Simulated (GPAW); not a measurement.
# AlAs (F-43m) in GPAW: notebook

The runs below take AlAs through band structure, dielectric tensor, with LDA, PBE.

Everything below comes from runs of GPAW 26.7.0. Logs are shortened: lines on timing, memory, paths and dates and some standing lists are left out, and cuts for length are marked. The log counts tension as positive stress, the text compression.

**Experimental background.**

From a printed reference work, textbook, for a bulk crystal of AlAs: high-frequency dielectric constant 8.16.

The runs below are set against these values where they give the same quantity.

### 1 Starting point

Symmetry: F-43m, No. 216, cubic system. Conventional cell: a = 5.661 Å, b = 5.661 Å, c = 5.661 Å, α = 90.00°, β = 90.00°, γ = 90.00°. As (site symmetry -43m) has 4 Al at 2.45 Å as nearest neighbours. Al (site symmetry -43m) has 4 As at 2.45 Å as nearest neighbours.

### 2 Band structure, LDA

Contents of run.py:

```python
from ase.dft.bandgap import bandgap
from ase.io import read, write
from ase.units import GPa
from gpaw import GPAW, PW

atoms = read('AlAs.xyz')

calc = GPAW(mode=PW(800),
            xc='LDA',
            kpts={'size': (8, 8, 8), 'gamma': True},
            occupations={'name': 'fermi-dirac', 'width': 0.05},
            setups='hgh',
            nbands=-7,
            convergence={'density': 1e-05, 'energy': 1e-05},
            maxiter=150,
            txt='gpaw.txt')
atoms.calc = calc
energy = atoms.get_potential_energy()
forces = atoms.get_forces()
stress = atoms.get_stress()
calc.write('gs.gpw')
write('result.traj', atoms)
print(f'Energy: {energy:.6f} eV')
print('Forces (eV/A):')
print(forces.round(4))
print('Stress (GPa):', (stress / GPa).round(3))
print('Fermi level:', round(calc.get_fermi_level(), 4), 'eV')
print(f'Gap: {bandgap(calc)[0]:.4f} eV, direct: {bandgap(calc, direct=True)[0]:.4f} eV')

path = atoms.cell.bandpath('GXWKGLUWLK,UX', npoints=60, eps=1e-4)
bs_calc = calc.fixed_density(kpts=path, symmetry='off', nbands=-17,
                             convergence={'bands': 'CBM+6.0', 'eigenstates': 1e-6}, txt='bands.txt')
bs = bs_calc.band_structure()
bs.write('bs.json')
print(f'Gap on the path: {bandgap(bs_calc)[0]:.4f} eV')
```

Contents of AlAs.xyz:

```xyz
2
Lattice="0.0000000000 2.8304000000 2.8304000000 2.8304000000 0.0000000000 2.8304000000 2.8304000000 2.8304000000 0.0000000000" Properties=species:S:1:pos:R:3 pbc="T T T"
As     4.2456000000      4.2456000000      4.2456000000
Al     0.0000000000      0.0000000000      0.0000000000
```

Potentials or basis: HGH pseudopotentials, pw.

The run is started by

```sh
> OMP_NUM_THREADS=1 python run.py
```

gpaw.txt:

```text
__  _  _
 | _ |_)|_||  |
 |__||  | ||/\| - 26.7.0

Input parameters:
  mode=PW(ecut=800.0),
  convergence={'density': 1e-05, 'energy': 1e-05},
  kpts=MonkhorstPack(size=(8, 8, 8), gamma=True),
  maxiter=150,
  nbands=-7,
  occupations=Occupations(name='fermi-dirac', width=0.05),
  setups={'default': 'hgh'},
  xc=XC(name='LDA')

Diagonalizing LCAO Hamiltonian
Converting LCAO to pw mode

                    As

       Al

Atoms  # Å, Bohr magnetons
|   | symbol |        x |        y |        z |    initial magnetic moments |
|---|--------|----------|----------|----------|-----------------------------|
| 0 |     As | 4.245600 | 4.245600 | 4.245600 | ( 0.0000,  0.0000,  0.0000) |
| 1 |     Al | 0.000000 | 0.000000 | 0.000000 | ( 0.0000,  0.0000,  0.0000) |

Unit cell  # Å
| periodic |        x |        y |        z |  lengths |    angles |
|----------|----------|----------|----------|----------|-----------|
|      yes | 0.000000 | 2.830400 | 2.830400 | 4.002790 | 60.000000 |
|      yes | 2.830400 | 0.000000 | 2.830400 | 4.002790 | 60.000000 |
|      yes | 2.830400 | 2.830400 | 0.000000 | 4.002790 | 60.000000 |

Number of symmetries: 24
Symmetry operations  # r_c * U_cc + t_c -> r_c
|    | kind |            matrix            |
|----|------|------------------------------|
|  0 |  E   |  1, 0, 0,  0, 1, 0,  0, 0, 1 |
|  1 |  σ   |  1, 0, 0,  0, 0, 1,  0, 1, 0 |
|  2 |  σ   |  1, 0,-1,  0, 1,-1,  0, 0,-1 |
|  3 |  C3  |  1, 0,-1,  0, 0,-1,  0, 1,-1 |
|  4 |  C3  |  1,-1, 0,  0,-1, 1,  0,-1, 0 |
|  5 |  σ   |  1,-1, 0,  0,-1, 0,  0,-1, 1 |
|  6 |  σ   |  0, 1, 0,  1, 0, 0,  0, 0, 1 |
|  7 |  C3  |  0, 1, 0,  0, 0, 1,  1, 0, 0 |
|  8 |  C2  |  0, 1,-1,  1, 0,-1,  0, 0,-1 |
|  9 |  S4  |  0, 1,-1,  0, 0,-1,  1, 0,-1 |
| 10 |  C3  |  0, 0, 1,  1, 0, 0,  0, 1, 0 |
| 11 |  σ   |  0, 0, 1,  0, 1, 0,  1, 0, 0 |
| 12 |  S4  |  0, 0,-1,  1, 0,-1,  0, 1,-1 |
| 13 |  C3  |  0, 0,-1,  0, 1,-1,  1, 0,-1 |
| 14 |  S4  |  0,-1, 1,  1,-1, 0,  0,-1, 0 |
| 15 |  C2  |  0,-1, 1,  0,-1, 0,  1,-1, 0 |
| 16 |  C3  |  0,-1, 0,  1,-1, 0,  0,-1, 1 |
| 17 |  S4  |  0,-1, 0,  0,-1, 1,  1,-1, 0 |
| 18 |  S4  | -1, 1, 0, -1, 0, 1, -1, 0, 0 |
| 19 |  C3  | -1, 1, 0, -1, 0, 0, -1, 0, 1 |
| 20 |  C3  | -1, 0, 1, -1, 1, 0, -1, 0, 0 |
| 21 |  S4  | -1, 0, 1, -1, 0, 0, -1, 1, 0 |
| 22 |  σ   | -1, 0, 0, -1, 1, 0, -1, 0, 1 |
| 23 |  C2  | -1, 0, 0, -1, 0, 1, -1, 1, 0 |

BZ-sampling:
  Number of BZ points: 512
  Number of IBZ points: 29

  Monkhorst-Pack size: [8, 8, 8]
  Monkhorst-Pack shift: [0.0625, 0.0625, 0.0625]

K-points  # in reciprocal-cell coordinates
|     |                                coordinates |     weight |
|-----|--------------------------------------------|------------|
|   0 | (  0.00000000,   0.00000000,   0.00000000) | 0.00195312 |
|   1 | (  0.12500000,   0.12500000,   0.00000000) | 0.01171875 |
|   2 | (  0.12500000,   0.12500000,   0.12500000) | 0.01562500 |
|   3 | (  0.25000000,   0.12500000,   0.12500000) | 0.02343750 |
|   4 | (  0.25000000,   0.25000000,   0.00000000) | 0.01171875 |
|   5 | (  0.25000000,   0.25000000,   0.12500000) | 0.04687500 |
|   6 | (  0.25000000,   0.25000000,   0.25000000) | 0.01562500 |
|   7 | (  0.37500000,   0.25000000,  -0.37500000) | 0.04687500 |
|   8 | (  0.37500000,   0.25000000,   0.12500000) | 0.04687500 |
|   9 | (  0.37500000,   0.25000000,   0.25000000) | 0.04687500 |
| ... |                                            |            |
|  28 | (  0.50000000,   0.50000000,   0.50000000) | 0.00781250 |

Plane wave coefficients: 2351
Cutoff: 800.0 eV

Spin-components: 1 (collinear spins)
Bands:           11
Projectors:      10
Spin-degeneracy: 2
Datatype:        complex128

Parallelization:
  kpt:    1
  domain: 1
  band:   1

Density:
  Valence electrons: 8.0
  Components: 1
  Grid points: [27 27 27]
  Charge: 0.0  # |e|

Potential:
  Grid points: [27 27 27]

species:
  HGH setup for As
      Valence Z=5, rloc=0.52000
      Local part coeffs: zeros
      Projectors:
          l=0, rc=0.45640
          l=1, rc=0.55056
          l=2, rc=0.68528
      Diagonal coefficients of nonlocal parts:
          l=0:  4.56076,  1.69239, -1.37380
          l=1:  1.81225, -0.64673
          l=2:  0.31237

    LCAO basis set for As:
      Name: atompaw.sz
      This basis set was not loaded from a file
      Number of radial functions: 2
      Number of spherical harmonics: 4
        l=0, rc=8.9500 Bohr: 1s e=-0.539 f=2.000
        l=1, rc=8.9500 Bohr: 1p e=-0.195 f=3.000
      Number of RI-basis functions 0

  HGH setup for Al
      Valence Z=3, rloc=0.45000
      Local part coeffs: -8.49135
      Projectors:
          l=0, rc=0.46010
          l=1, rc=0.53674
      Diagonal coefficients of nonlocal parts:
          l=0:  5.08834,  2.67970
          l=1:  2.19344,  0.00000

    LCAO basis set for Al:
      Name: atompaw.sz
      This basis set was not loaded from a file
      Number of radial functions: 2
      Number of spherical harmonics: 4
        l=0, rc=8.9500 Bohr: 1s e=-0.283 f=2.000
        l=1, rc=8.9500 Bohr: 1p e=-0.096 f=1.000
      Number of RI-basis functions 0

Reference energy: 0.000000  # eV

eigensolver:
  PPCG
  Converge bands: occupied
  niter=2

density mixing:
  MSR1-Mixer
  Pratt-step length: 0.05
  Maximum mixing coefficient: 0.75
  Old densities: 10
  SVD Regularization: 0.005
  Good broyden scale: 1.0
  Trust region scale: 1.0
  Backstep threshold: 4.0
  History deletion threshold: 6.0
  Fourier metric: weight=20.0, sigma=0.015

occupation numbers:
  Fermi-Dirac:
    width: 0.0500  # eV

poisson solver:
  ecut: 6400.0  # eV

xc functional:
  name: None

convergence criteria:
- Maximum integral of absolute [dens]ity change: 1e-05 electrons / valence electron
- Maximum [total energy] change in last 3 cyles: 1e-05 eV / valence electron
- Maximum integral of absolute [eigenst]ate change: 4e-08 eV^2 / valence electron
maximum number of iterations: 150

SCF iterations
|iter     | |      energy | eigst |  dens |
|---------|-|-------------|-------|-------|
|iter:   1| | -232.053657 | -0.04 |       |
|iter:   2| | -232.024376 | -1.31 | -0.80 |
|iter:   3| | -231.807936 | -1.82 | -0.83 |
|iter:   4| | -231.802007 | -3.18 | -1.41 |
|iter:   5| | -231.801674 | -4.35 | -1.91 |
|iter:   6| | -231.801693 | -5.48 | -2.71 |
|iter:   7| | -231.801694c| -6.87 | -3.60 |
|iter:   8| | -231.801694c| -7.77c| -4.02 |
|iter:   9| | -231.801694c| -8.53c| -5.49c|

Converged in 9 steps
Energy contributions relative to reference atoms: (reference = 0.000000)

Energy contributions:
  Kinetic:         116.806129
  Coulomb:        -280.490363
  Zero:             -3.014337
  External:          0.000000
  Xc:              -65.103123
  Entropy:          -0.000000
  Spinorbit:         0.000000
  ----------------------------
  Free energy:    -231.801694
  Extrapolated:   -231.801694

dipole moment: (-5.321157, -5.321157, -5.321157)  # |e|*Ang

Fermi level: 4.225
Eigenvalues  # (at kpt = [0.000, 0.000, 0.000])
| band index |      eig [eV] | occ [0-2] |
|------------|---------------|-----------|
|          0 |        -8.387 |     2.000 |
|          1 |         3.533 |     2.000 |
|          2 |         3.533 |     2.000 |
|          3 |         3.533 |     2.000 |
|          4 |         5.388 |     0.000 |
|          5 |         7.798 |     0.000 |
|          6 |         7.798 |     0.000 |
|          7 |         7.798 |     0.000 |
|          8 |        12.157 |     0.000 |
|          9 |        12.664 |     0.000 |
|         10 |        12.664 |     0.000 |

Gap: 1.370 eV
Transition (v -> c):
  (s=0, k=0, n=3, [0.00, 0.00, 0.00]) -> (s=0, k=24, n=4, [0.50, 0.50, 0.00])
Direct/indirect transitions are different
Direct gap: 1.855 eV
Transition at: (s=0, k=0, n=3, [0.00, 0.00, 0.00])

Forces  # eV/Ang
|       x |        y |        z |
|---------|----------|----------|
| 0.00000 |  0.00000 | -0.00000 |  # As   0
| 0.00000 | -0.00000 |  0.00000 |  # Al   1

Stress tensor  # eV/Ang^3
|         x |         y |         z |
|-----------|-----------|-----------|
|  0.012165 | -0.000000 |  0.000000 |
| -0.000000 |  0.012165 | -0.000000 |
|  0.000000 | -0.000000 |  0.012165 |

# Writing to gs.gpw (mode='')
```

Wall time 47 s (1 thread of Intel Xeon Platinum 8259CL at 2.50GHz (Skylake/Cascade Lake), shared host); peak memory 0.26 GiB.

Results:

```yaml
Free_energy: -231.8017 eV
Pressure: -1.9 GPa
Band_gap_on_the_k_mesh: 1.37 eV, indirect (least direct gap 1.86 eV)
Band_gap_along_the_path: 1.37 eV, indirect (least direct gap 1.86 eV)
```

Levels at the corners of the path, in eV from the valence-band top:
| point | band 2 | band 3 | band 4 | band 5 | band 6 | band 7 |
| --- | --- | --- | --- | --- | --- | --- |
| Γ | 0.00 | 0.00 | 0.00 | 1.86 | 4.26 | 4.26 |
| X | -5.45 | -2.18 | -2.18 | 1.37 | 2.22 | 10.24 |
| W | -5.10 | -3.19 | -2.84 | 4.29 | 5.57 | 5.65 |
| K | -5.19 | -3.43 | -1.81 | 2.17 | 4.91 | 8.15 |
| Γ | 0.00 | 0.00 | 0.00 | 1.86 | 4.26 | 4.26 |
| L | -5.59 | -0.83 | -0.83 | 2.02 | 4.67 | 4.67 |
| U | -5.19 | -3.43 | -1.81 | 2.17 | 4.91 | 8.15 |
| W | -5.10 | -3.19 | -2.84 | 4.29 | 5.57 | 5.65 |
| L | -5.59 | -0.83 | -0.83 | 2.02 | 4.67 | 4.67 |
| K | -5.19 | -3.43 | -1.81 | 2.17 | 4.91 | 8.15 |
| U | -5.19 | -3.43 | -1.81 | 2.17 | 4.91 | 8.15 |
| X | -5.45 | -2.18 | -2.18 | 1.37 | 2.22 | 10.24 |

Caveat: HGH potentials are hard and often keep d shells in the core, so these values are rough. LDA gaps usually lie below the measured ones, often by a third to a half.

### 3 Dielectric tensor, LDA

Contents of run.py:

```python
import numpy as np
from ase import Atoms
from ase.dft.bandgap import bandgap
from ase.io import write
from gpaw import GPAW, PW
from gpaw.response.df import DielectricFunction

atoms = Atoms(['As', 'Al'],
              cell=[[0.0, 2.8304, 2.8304],
                    [2.8304, 0.0, 2.8304],
                    [2.8304, 2.8304, 0.0]],
              scaled_positions=[[0.75, 0.75, 0.75],
                                [0.0, 0.0, 0.0]],
              pbc=True)

calc = GPAW(mode=PW(450),
            xc='LDA',
            kpts={'size': (7, 7, 7), 'gamma': True},
            occupations={'name': 'fermi-dirac', 'width': 0.001},
            nbands=11,
            convergence={'density': 1e-06},
            maxiter=150,
            txt='gpaw.txt')
atoms.calc = calc
energy = atoms.get_potential_energy()
calc.write('gs.gpw')
write('result.traj', atoms)
print(f'Energy: {energy:.6f} eV')
print('Fermi level:', round(calc.get_fermi_level(), 4), 'eV')
print(f'Gap: {bandgap(calc)[0]:.4f} eV, direct: {bandgap(calc, direct=True)[0]:.4f} eV')

for size in [(14, 14, 14), (20, 20, 20)]:
    name = 'x'.join(str(n) for n in size)
    dense = calc.fixed_density(kpts={'size': size, 'gamma': True},
                               nbands=30, convergence={'bands': 24, 'eigenstates': 1e-7},
                               update_fermi_level=True, txt=f'dense-{name}.txt')
    dense.write(f'{name}.gpw', mode='all')
    df = DielectricFunction(f'{name}.gpw', frequencies=np.array([0.0]), hilbert=False, eta=0.001,
                            ecut=80, nbands=24, intraband=False, txt=f'df-{name}.txt')
    for xc in ['RPA', 'LR0.3', 'ALDA']:
        for direction in ['x', 'y', 'z', [0, 1, 1], [1, 0, 1], [1, 1, 0]]:
            e0, e = df.get_macroscopic_dielectric_constant(xc=xc, direction=direction)
            print(f'{name} {xc} {direction}: {e0:.4f} without, {e:.4f} with local fields')
```

Potentials or basis: the program's PAW data sets (release 1.2.1) made for this functional, pw.

The run is started by

```sh
> OMP_NUM_THREADS=1 python run.py
```

gpaw.txt:

```text
__  _  _
 | _ |_)|_||  |
 |__||  | ||/\| - 26.7.0

Input parameters:
  mode=PW(ecut=450.00000000000006),
  convergence={'density': 1e-06},
  kpts=MonkhorstPack(size=(7, 7, 7), gamma=True),
  maxiter=150,
  nbands=11,
  occupations=Occupations(name='fermi-dirac', width=0.001),
  xc=XC(name='LDA')

Diagonalizing LCAO Hamiltonian
Converting LCAO to pw mode

                    As

       Al

Atoms  # Å, Bohr magnetons
|   | symbol |        x |        y |        z |    initial magnetic moments |
|---|--------|----------|----------|----------|-----------------------------|
| 0 |     As | 4.245600 | 4.245600 | 4.245600 | ( 0.0000,  0.0000,  0.0000) |
| 1 |     Al | 0.000000 | 0.000000 | 0.000000 | ( 0.0000,  0.0000,  0.0000) |

Unit cell  # Å
| periodic |        x |        y |        z |  lengths |    angles |
|----------|----------|----------|----------|----------|-----------|
|      yes | 0.000000 | 2.830400 | 2.830400 | 4.002790 | 60.000000 |
[... 168 lines left out ...]
|iter:   4| |  -10.500211 | -3.65 | -1.49 |
|iter:   5| |  -10.499984c| -4.71 | -2.05 |
|iter:   6| |  -10.499975c| -6.09 | -2.84 |
|iter:   7| |  -10.499976c| -7.67c| -3.75 |
|iter:   8| |  -10.499976c| -7.70c| -4.16 |
|iter:   9| |  -10.499976c| -9.06c| -5.49 |
|iter:  10| |  -10.499976c| -9.65c| -6.15c|

Converged in 10 steps
Energy contributions relative to reference atoms: (reference = -67998.329131)

Energy contributions:
  Kinetic:          19.569714
  Coulomb:         -17.488220
  Zero:             -0.008630
  External:          0.000000
  Xc:              -12.572839
  Entropy:          -0.000000
  Spinorbit:         0.000000
  ----------------------------
  Free energy:     -10.499976
  Extrapolated:    -10.499976

dipole moment: (-6.425869, -6.425869, -6.425869)  # |e|*Ang

Fermi level: 4.750
Eigenvalues  # (at kpt = [0.000, 0.000, 0.000])
| band index |      eig [eV] | occ [0-2] |
|------------|---------------|-----------|
|          0 |        -7.838 |     2.000 |
|          1 |         4.068 |     2.000 |
|          2 |         4.068 |     2.000 |
|          3 |         4.068 |     2.000 |
|          4 |         5.937 |     0.000 |
|          5 |         8.329 |     0.000 |
|          6 |         8.329 |     0.000 |
|          7 |         8.329 |     0.000 |
|          8 |        12.736 |     0.000 |
|          9 |        13.141 |     0.000 |
|         10 |        13.141 |     0.000 |

Gap: 1.453 eV
Transition (v -> c):
  (s=0, k=0, n=3, [0.00, 0.00, 0.00]) -> (s=0, k=16, n=4, [0.43, 0.43, 0.00])
Direct/indirect transitions are different
Direct gap: 1.869 eV
Transition at: (s=0, k=0, n=3, [0.00, 0.00, 0.00])
# Writing to gs.gpw (mode='')
```

stdout:

```text
Energy: -10.499976 eV
Fermi level: 4.7504 eV
Gap: 1.4533 eV, direct: 1.8690 eV
14x14x14 RPA x: 10.2279 without, 8.9152 with local fields
14x14x14 RPA y: 10.2279 without, 8.9152 with local fields
14x14x14 RPA z: 10.2279 without, 8.9152 with local fields
[... 22 lines left out ...]
20x20x20 LR0.3 y: 10.2072 without, 10.7595 with local fields
20x20x20 LR0.3 z: 10.2072 without, 10.7595 with local fields
20x20x20 LR0.3 [0, 1, 1]: 10.2072 without, 10.7595 with local fields
20x20x20 LR0.3 [1, 0, 1]: 10.2072 without, 10.7595 with local fields
20x20x20 LR0.3 [1, 1, 0]: 10.2072 without, 10.7595 with local fields
20x20x20 ALDA x: 10.2072 without, 9.4890 with local fields
20x20x20 ALDA y: 10.2072 without, 9.4890 with local fields
20x20x20 ALDA z: 10.2072 without, 9.4890 with local fields
20x20x20 ALDA [0, 1, 1]: 10.2072 without, 9.4890 with local fields
20x20x20 ALDA [1, 0, 1]: 10.2072 without, 9.4890 with local fields
20x20x20 ALDA [1, 1, 0]: 10.2072 without, 9.4890 with local fields
```

Wall time 2.3 min (1 thread of Arm Neoverse V2, shared host); peak memory 0.93 GiB.

What came out:

* Free energy: -10.5000 eV
* Band gap on the k mesh: 1.45 eV, indirect (least direct gap 1.87 eV)
* Electronic dielectric tensor (diagonal): 8.89

Electronic dielectric tensor:
```
8.89 0.00 0.00
0.00 8.89 0.00
0.00 0.00 8.89
```

Caveat: the long-wavelength limit can be off by a per cent or two.

(Part 1 of 2 ends here.)
